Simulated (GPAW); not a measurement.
Crystal: Hf.

```
Hf
1.0
     3.19670    0.00000    0.00000
    -1.59835    2.76842    0.00000
     0.00000    0.00000    5.05780
Hf
2
Direct
  0.66667 0.33333 0.75000
  0.33333 0.66667 0.25000
```

* Program: GPAW 26.7.0
* Task: relaxation of cell and atoms
* Functional: PBEsol
* Potentials or basis: PAW data sets generated in the run's folder for this functional
* Cutoff: 600 eV
* Basis: pw
* k mesh: 7 × 7 × 4
* Occupations: fermi-dirac, width 0.05 eV
* Spin: no spin polarisation

At the start: pressure -3.2 GPa; volume 22.38 Å³/atom.

Q: How do energy, volume and symmetry change on relaxing?

A: Over 5 steps the energy falls by 7.0 meV/atom and the volume is 21.76 Å³/atom (-2.8 %); space group P6_3/mmc (No. 194, to 0.05 Å).

The path:
| step | energy change (eV) | largest force (eV/Å) | pressure (GPa) | volume (Å³) |
| --- | --- | --- | --- | --- |
| 1 | 0.0000 | 0.0000 | -3.15 | 44.76 |
| 2 | -0.0071 | 0.0000 | -2.14 | 44.34 |
| 3 | -0.0132 | 0.0000 | 0.11 | 43.47 |
| 4 | -0.0133 | 0.0000 | 0.07 | 43.48 |
| 5 | -0.0139 | 0.0001 | -0.02 | 43.51 |

Final structure:
```yaml
crystal:
  lattice:
    - [3.15625, 0.00000, 0.00000]
    - [-1.57812, 2.73339, 0.00000]
    - [0.00000, 0.00000, 5.04360]
  atoms:
    - { symbol: Hf, position: [0.66667, 0.33333, 0.75000] }
    - { symbol: Hf, position: [0.33333, 0.66667, 0.25000] }
```

Caveat: the real-space grid changes only in steps as the cell moves.

Run time: the PBEsol cell relaxation behind this (2 atoms in its input) took 52 s (wall time) on one thread of Intel Xeon Platinum 8488C (Sapphire Rapids). The host was shared, so the time is rough.
